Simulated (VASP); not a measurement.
# InGa3N4 (P3m1) in VASP: single point with PBE

Aim: the single point of InGa3N4 with PBE.

Everything below comes from runs of VASP 6.6.1. Logs are shortened: lines on timing, memory, paths and dates and some standing lists are left out, and cuts for length are marked.

## 1. The crystal as given

The structure is trigonal, space group P3m1 (No. 156). The conventional cell has a = 3.306 Å, b = 3.306 Å, c = 10.825 Å, α = 90.00°, β = 90.00°, γ = 120.00°. In (site symmetry 3m) is surrounded by 4 N at 2.10 to 2.20 Å. Ga (site symmetry 3m) is surrounded by 4 N at 1.94 to 2.01 Å. Ga (site symmetry 3m) is surrounded by 4 N at 1.97 to 2.01 Å. Around Ga (site symmetry 3m) lie 4 N at 1.97 to 2.01 Å. N (site symmetry 3m) has 1 Ga at 1.94 Å and 3 In at 2.10 Å as nearest neighbours. N (site symmetry 3m) is surrounded by 4 Ga at 1.97 to 2.01 Å. N (site symmetry 3m) has 4 Ga at 1.97 to 2.01 Å as nearest neighbours. N (site symmetry 3m) has 3 Ga at 2.01 Å and 1 In at 2.20 Å as nearest neighbours.

The cell comes from a database or a generator and needn't be the stable form of this composition.

## 2. Single point, PBE

INCAR reads:

```
ALGO = Normal
EDIFF = 1E-7
ENCUT = 520
GGA = PE
ISIF = 2
ISMEAR = 0
LASPH = T
LCHARG = F
LREAL = F
LWAVE = F
NBANDS = 46
NELM = 80
PREC = Accurate
SIGMA = 0.1
```

KPOINTS reads:

```
k-points
0
Gamma
  6 6 2
```

POSCAR reads:

```
InGa3N4
1.0
    3.3056061984      0.0000000000      0.0000000000
   -1.6528030992      2.8627389427      0.0000000000
    0.0000000000      0.0000000000     10.8251640000
In Ga N
1 3 4
Direct
    0.0000000000      0.0000000000      0.9985340000
    0.6666666700      0.3333333300      0.2594910000
    0.6666666700      0.3333333300      0.7380090000
    0.0000000000      0.0000000000      0.4982240000
    0.6666666700      0.3333333300      0.0799630000
    0.6666666700      0.3333333300      0.5559650000
    0.0000000000      0.0000000000      0.3164360000
    0.0000000000      0.0000000000      0.7951790000
```

Potentials or basis: VASP PAW PBE potentials, release 64 (In_d, Ga_d, N).

Command:

```sh
cat potpaw_PBE.64/In_d/POTCAR potpaw_PBE.64/Ga_d/POTCAR potpaw_PBE.64/N/POTCAR > POTCAR
mpirun -np 1 vasp_std > vasp.out
```

OUTCAR:

```text
EDIFF = 1E-7
   ENCUT = 520
   GGA = PE
   ISIF = 2
   ISMEAR = 0
   LASPH = T
   LREAL = F
   NELM = 80
   PREC = Accurate

 ion  position               nearest neighbor table
   1  0.000  0.000  0.999-   5 2.10   5 2.10   5 2.10   8 2.20   3 3.41   3 3.41   3 3.41   2 3.41
                             2 3.41   2 3.41
   2  0.667  0.333  0.259-   5 1.94   7 2.01   7 2.01   7 2.01   1 3.41   1 3.41   1 3.41
   3  0.667  0.333  0.738-   6 1.97   8 2.01   8 2.01   8 2.01   1 3.41   1 3.41   1 3.41
   4  0.000  0.000  0.498-   7 1.97   6 2.01   6 2.01   6 2.01
   5  0.667  0.333  0.080-   2 1.94   1 2.10   1 2.10   1 2.10
   6  0.667  0.333  0.556-   3 1.97   4 2.01   4 2.01   4 2.01
   7  0.000  0.000  0.316-   4 1.97   2 2.01   2 2.01   2 2.01
   8  0.000  0.000  0.795-   3 2.01   3 2.01   3 2.01   1 2.20

  LATTYP: Found a hexagonal cell.
 ALAT       =     3.3056061984
 C/A-ratio  =     3.2747893579

  Lattice vectors:

 A1 = (   3.3056061984,   0.0000000000,   0.0000000000)
 A2 = (  -1.6528030992,   2.8627389427,   0.0000000000)
 A3 = (   0.0000000000,   0.0000000000,  10.8251640000)

Analysis of symmetry for initial positions (statically):
=====================================================================
 Subroutine PRICEL returns:
 Original cell was already a primitive cell.

 Routine SETGRP: Setting up the symmetry group for a
 hexagonal supercell.

 Subroutine GETGRP returns: Found  6 space group operations
 (whereof  6 operations were pure point group operations)
 out of a pool of 24 trial point group operations.

The static configuration has the point symmetry C_3v.

Analysis of symmetry for dynamics (positions and initial velocities):
=====================================================================
 Subroutine PRICEL returns:
 Original cell was already a primitive cell.

 Routine SETGRP: Setting up the symmetry group for a
 hexagonal supercell.

 Subroutine GETGRP returns: Found  6 space group operations
 (whereof  6 operations were pure point group operations)
 out of a pool of 24 trial point group operations.

The dynamic configuration has the point symmetry C_3v.

 Subroutine INISYM returns: Found  6 space group operations
 (whereof  6 operations are pure point group operations),
 and found     1 'primitive' translations

----------------------------------------------------------------------------------------

                                     Primitive cell

  volume of cell :     102.4395

  direct lattice vectors                    reciprocal lattice vectors
     3.305606198  0.000000000  0.000000000     0.302516374  0.174657910  0.000000000
    -1.652803099  2.862738943  0.000000000     0.000000000  0.349315820  0.000000000
     0.000000000  0.000000000 10.825164000     0.000000000  0.000000000  0.092377353

  length of vectors
     3.305606198  3.305606198 10.825164000     0.349315820  0.349315820  0.092377353

  position of ions in fractional coordinates (direct lattice)
     0.000000000  0.000000000  0.998534000
     0.666666670  0.333333330  0.259491000
     0.666666670  0.333333330  0.738009000
     0.000000000  0.000000000  0.498224000
     0.666666670  0.333333330  0.079963000
     0.666666670  0.333333330  0.555965000
     0.000000000  0.000000000  0.316436000
     0.000000000  0.000000000  0.795179000

  ion indices of the primitive-cell ions
   primitive index   ion index
                 1           1
                 2           2
                 3           3
                 4           4
                 5           5
                 6           6
                 7           7
                 8           8

----------------------------------------------------------------------------------------

 KPOINTS: k-points

Automatic generation of k-mesh.
 Grid dimensions read from file:
 generate k-points for:    6    6    2

 Generating k-lattice:

  Cartesian coordinates                     Fractional coordinates (reciprocal lattice)
     0.050419396  0.029109652  0.000000000     0.166666667  0.000000000  0.000000000
     0.000000000  0.058219303  0.000000000     0.000000000  0.166666667  0.000000000
     0.000000000  0.000000000  0.046188677     0.000000000  0.000000000  0.500000000

  Length of vectors
     0.058219303  0.058219303  0.046188677

  Shift w.r.t. Gamma in fractional coordinates (k-lattice)
     0.000000000  0.000000000  0.000000000

 Subroutine IBZKPT returns following result:
 ===========================================

 Found     14 irreducible k-points:

 Following reciprocal coordinates:
            Coordinates               Weight
  0.000000  0.000000  0.000000      1.000000
  0.166667 -0.000000  0.000000      6.000000
  0.333333  0.000000  0.000000      6.000000
  0.500000  0.000000  0.000000      3.000000
  0.166667  0.166667  0.000000      6.000000
  0.333333  0.166667  0.000000     12.000000
  0.333333  0.333333  0.000000      2.000000
  0.000000  0.000000  0.500000      1.000000
  0.166667 -0.000000  0.500000      6.000000
  0.333333  0.000000  0.500000      6.000000
  0.500000  0.000000  0.500000      3.000000
  0.166667  0.166667  0.500000      6.000000
  0.333333  0.166667  0.500000     12.000000
  0.333333  0.333333  0.500000      2.000000
   k-points           NKPTS =     14   k-points in BZ     NKDIM =     14   number of bands    NBANDS=     46
   number of dos      NEDOS =    301   number of ions     NIONS =      8
   total plane-waves  NPLWV =  65856
   dimension x,y,z NGX =    28 NGY =   28 NGZ =   84
   dimension x,y,z NGXF=    56 NGYF=   56 NGZF=  168
   ions per type =               1   3   4
   NGX,Y,Z   is equivalent  to a cutoff of  14.08, 14.08, 12.90 a.u.
   NGXF,Y,Z  is equivalent  to a cutoff of  28.16, 28.16, 25.80 a.u.
 SYSTEM =  unknown system
   PREC   = accura    normal or accurate (medium, high low for compatibility)
   ISTART =      0    job   : 0-new  1-cont  2-samecut
   ICHARG =      2    charge: 1-file 2-atom 10-const
   ISPIN  =      1    spin polarized calculation?
   LNONCOLLINEAR =      F non collinear calculations
   LSORBIT =      F    spin-orbit coupling
   LASPH  =      T    aspherical Exc in radial PAW
   ENCUT  =  520.0 eV  38.22 Ry    6.18 a.u.   6.15  6.15 20.13*2*pi/ulx,y,z
   NELM   =     80;   NELMIN=  2; NELMDL= -5     # of ELM steps
   EDIFF  = 0.1E-06   stopping-criterion for ELM
   LREAL  =      F    real-space projection
   EDIFFG = 0.1E-05   stopping-criterion for IOM
   NSW    =      0    number of steps for IOM
   IBRION =     -1    ionic relax: 0-MD 1-quasi-New 2-CG
   NFREE  =      0    steps in history (QN), initial steepest desc. (CG)
   ISIF   =      2    stress and relaxation
   ISYM   =      2    0-nonsym 1-usesym 2-fastsym
   POTIM  = 0.5000    time-step for ionic-motion
   TEBEG  =    0.0;   TEEND  =   0.0 temperature during run
   PSTRESS=    0.0 pullay stress
   NELECT =      72.0000    total number of electrons
   NUPDOWN=      -1.0000    fix difference up-down
   EMIN   =  10.00;   EMAX   =-10.00  energy-range for DOS
   EFERMI =   0.00;   METHOD = LEGACY
   ISMEAR =     0;   SIGMA  =   0.10  broadening in eV -4-tet -1-fermi 0-gaus
   EFERMI_NEDOS =   21; number of points for ismear=-14 and -15
   IALGO  =     38    algorithm
   IMIX   =      4    mixing-type and parameters
     AMIX     =   0.40;   BMIX     =  1.00
     AMIX_MAG =   1.60;   BMIX_MAG =  1.00
  volume/ion in A,a.u.               =      12.80        86.41
  Fermi-wavevector in a.u.,A,eV,Ry     =   1.455559  2.750608 28.826019  2.118653
  Thomas-Fermi vector in A             =   2.572580
   LORBIT       =      0    0 simple, 1 ext, 2 COOP (PROOUT), +10 PAW based schemes
   GGA     = PE    functional components
   LHFCALC =     F    Hartree Fock is set to
   AEXX    =    0.0000 exact exchange contribution
   IVDW    =     0    specifies the selected vdW correction
   LEPSILON=     F    determine dielectric tensor
   LRPA    =     F    only Hartree local field effects (RPA)
 non-spin polarized calculation
 Gauss-broadening in eV      SIGMA  =   0.10
  energy-cutoff  :      520.00
  volume of cell :      102.44
 maximum number of plane-waves:      2802
 NGX is ok and might be reduce to    28
   NGX = 13   NGY = 13   NGZ = 41

 number of electron      72.0000004 magnetization

 Free energy of the ion-electron system (eV)
  ---------------------------------------------------
  ext. energy  EPLUGINS =         0.00000000
  ---------------------------------------------------
  free energy    TOTEN  =       -46.71788466 eV

  energy without entropy =      -46.71788391  energy(sigma->0) =      -46.71788428

 E-fermi :   5.9691     XC(G=0): -11.2349

 val. band max:        5.6757232295   @ k =   0.0000   0.0000   0.0000
 cond. band min:       6.2462615984   @ k =   0.0000   0.0000   0.0000
 fundamental gap:      0.5705383689
 Fermi energy:         5.9690895011

 k-point     1 :       0.0000    0.0000    0.0000
  band No.  band energies     occupation
      1     -10.0107      2.00000
      2      -9.6448      2.00000
      3      -9.5231      2.00000
      4      -9.3682      2.00000
      5      -8.2065      2.00000
      6      -8.2065      2.00000
[... 38 lines left out ...]
     45      14.5639      0.00000
     46      15.0432      0.00000

 k-point     2 :       0.1667   -0.0000    0.0000
  band No.  band energies     occupation
      1      -9.8247      2.00000
      2      -9.5518      2.00000
      3      -9.4652      2.00000
      4      -9.3599      2.00000
      5      -8.1718      2.00000
      6      -8.1669      2.00000
[... 38 lines left out ...]
     45      14.8155      0.00000
     46      15.1577      0.00000

 k-point     3 :       0.3333    0.0000    0.0000
  band No.  band energies     occupation
      1      -9.5605      2.00000
      2      -9.4908      2.00000
      3      -9.3869      2.00000
      4      -9.3059      2.00000
      5      -8.1369      2.00000
      6      -8.1205      2.00000
[... 528 lines left out ...]
     45      13.7741      0.00000
     46      14.2930      0.00000

 k-point    14 :       0.3333    0.3333    0.5000
  band No.  band energies     occupation
      1      -9.5461      2.00000
      2      -9.3638      2.00000
      3      -9.3528      2.00000
      4      -9.2521      2.00000
      5      -8.1496      2.00000
      6      -8.0672      2.00000
[... 38 lines left out ...]
     45      13.3297      0.00000
     46      13.7719      0.00000

------------------------ aborting loop because EDIFF is reached ----------------------------------------

  FORCE on cell =-STRESS in cart. coord.  units (eV):
  Direction    XX          YY          ZZ          XY          YZ          ZX
  --------------------------------------------------------------------------------------
  -------------------------------------------------------------------------------------
  Total       -0.0271069     -0.0271069      0.0782097     -0.0000000      0.0000000      0.0000000
  in kB       -0.4239585     -0.4239585      1.2232175     -0.0000000      0.0000000      0.0000000
  external PRESSURE =       0.1251002 kB  Pullay stress =       0.0000000 kB

 VOLUME and BASIS-vectors are now :
 -----------------------------------------------------------------------------
  energy-cutoff  :      520.00
  volume of cell :      102.44
      direct lattice vectors                 reciprocal lattice vectors
     3.305606198  0.000000000  0.000000000     0.302516374  0.174657910  0.000000000
    -1.652803099  2.862738943  0.000000000     0.000000000  0.349315820  0.000000000
     0.000000000  0.000000000 10.825164000     0.000000000  0.000000000  0.092377353

 POSITION                                       TOTAL-FORCE (eV/Angst)
 -----------------------------------------------------------------------------------
      0.00000      0.00000     10.80929         0.000000     -0.000000      0.005748
      1.65280      0.95425      2.80903        -0.000000      0.000000     -0.044392
      1.65280      0.95425      7.98907         0.000000      0.000000     -0.020555
      0.00000      0.00000      5.39336         0.000000      0.000000      0.043921
      1.65280      0.95425      0.86561        -0.000000      0.000000     -0.057019
      1.65280      0.95425      6.01841        -0.000000     -0.000000     -0.012001
      0.00000      0.00000      3.42547         0.000000      0.000000      0.032191
      0.00000      0.00000      8.60794         0.000000      0.000000      0.052107
 -----------------------------------------------------------------------------------
    total drift:                               -0.000027      0.000015     -0.001629

  FREE ENERGIE OF THE ION-ELECTRON SYSTEM (eV)
  ---------------------------------------------------
  free  energy   TOTEN  =       -46.7178846572 eV

  energy  without entropy=      -46.7178839108  energy(sigma->0) =      -46.71788428
```

Wall time 1.8 min (1 thread of Intel Xeon Platinum 8559C (Emerald Rapids), shared host); peak memory 0.25 GiB.

Results:

- Free energy: -46.7179 eV
- Pressure: 0.0 GPa
- Largest force: 0.057 eV/Å
- Band gap on the k mesh: 0.57 eV, direct

Forces in eV/Å, atoms in the order of the input:
```
In   0.000  0.000  0.006
Ga   0.000  0.000 -0.044
Ga   0.000  0.000 -0.021
Ga   0.000  0.000  0.044
N    0.000  0.000 -0.057
N    0.000  0.000 -0.012
N    0.000  0.000  0.032
N    0.000  0.000  0.052
```

Caveat: spin-orbit coupling is left out, which moves the levels of the heavy elements.
